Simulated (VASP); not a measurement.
Runs of VASP 6.6.1 on NaSb. It takes space group P2_1/c (No. 14, monoclinic). Conventional cell: a = 6.800 Å, b = 6.340 Å, c = 12.480 Å, α = 90.00°, β = 117.60°, γ = 90.00°. Around Na (site symmetry 1) lie 6 Sb at 3.13 to 3.52 Å. Na (site symmetry 1) has 6 Sb at 3.17 to 3.42 Å and 1 Na at 3.44 Å as nearest neighbours. Sb (site symmetry 1) has 2 Sb at 2.84 to 2.86 Å and 2 Na at 3.13 to 3.23 Å as nearest neighbours. Sb (site symmetry 1) is surrounded by 2 Sb at 2.84 to 2.86 Å and 2 Na at 3.17 to 3.27 Å. 

```tsv
task	level	potentials or basis	cell	cutoff (eV)	gap on the mesh (eV)	pressure (GPa)	largest force (eV/Å)
relaxation of the atoms	PBEsol	VASP PAW PBE potentials, release 64 (Na_pv, Sb)	atoms relaxed	520	0.49	-0.4	0.01
relaxation of the atoms	PBEsol	VASP PAW PBE potentials, release 64 (Na_pv, Sb)	atoms relaxed from: a relaxed cell with its volume scaled by 1.02	520	0.49	-0.8	0.01
relaxation of cell and atoms	PBEsol	VASP PAW PBE potentials, release 64 (Na_pv, Sb)	relaxed	600	(a)	0.0	0.01
electric field gradients	LDA	VASP PAW LDA potentials, release 64 (Na_pv, Sb)	as given	520	0.46	-1.6	0.05
relaxation of the atoms	PBEsol	VASP PAW PBE potentials, release 64 (Na_pv, Sb)	atoms relaxed from: a relaxed cell with its volume scaled by 0.98	520	0.49	0.0	0.01
```

Alike in all rows: no spin polarisation; k mesh 4 × 4 × 2; smearing fermi-dirac 0.02 eV.

Fill in the values left out.

(a) 0.51.

Caveats: spin-orbit coupling is left out, which moves the levels of the heavy elements; the PAW data sets were made with another functional, which shifts forces and pressure a little (some runs).

A k mesh can miss the band edges, and the runs leave out spin-orbit coupling on Sb.

Time and hardware: 5 timed runs behind this (inputs of 16 atoms) took 8.7 to 74 min of wall time each (median 25 min), on one MPI rank of AMD EPYC 9R45 (Zen 5). Of these: PBEsol relaxation (3 runs), 21 to 74 min each; PBEsol cell relaxation, 62 min. Launch command: `mpirun -np 1 vasp_std > vasp.out`. This isn't a like-for-like benchmark. The hosts were shared with other jobs, which can slow a run.
